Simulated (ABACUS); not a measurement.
PbO (Litharge), 4 atoms in the cell. It takes space group P4/nmm (No. 129, tetragonal). The conventional cell has a = 3.990 Å, b = 3.990 Å, c = 5.010 Å, α = 90.00°, β = 90.00°, γ = 90.00°. Pb (site symmetry 4mm) is surrounded by 4 O at 2.33 Å. O (site symmetry -4m2) is surrounded by 4 Pb at 2.33 Å. 

```yaml
Program: ABACUS 3.10.1
Task: single point
Functional: PBEsol
Potentials_or_basis: PseudoDojo NC SR 0.4.1 PBE standard
Cutoff: 1143 eV
Density_cutoff: 4572 eV
Basis: plane waves
k_mesh: 6 × 6 × 5
Occupations: fermi-dirac, width 0.05 eV
Spin: no spin polarisation
Radial_cutoff_of_the_potentials_pseudo_rcut: 7 bohr
SCF_threshold_on_the_density: 1e-08
Max_SCF_steps: 100
Eigensolver: dav
Mixing: broyden
Mixing_share: 0.7
Symmetry_key: 1
Bands: 30
```

Potentials or basis: PseudoDojo NC SR 0.4.1 PBE standard, plane waves.

The run is started by

```sh
$ OMP_NUM_THREADS=1 mpirun -np 4 abacus > log
```

Hardware: 4 MPI ranks on Intel(R) Xeon(R) 6975P-C (Granite Rapids), on a shared host.

Problem. How long does it take, and how much memory?

Solution. It took 19 s on 4 MPI ranks on Intel(R) Xeon(R) 6975P-C (Granite Rapids), with other jobs on the host, peak memory 0.68 GiB a rank. Counts: scf iterations 9, k points 30, bands 30, ranks 4.
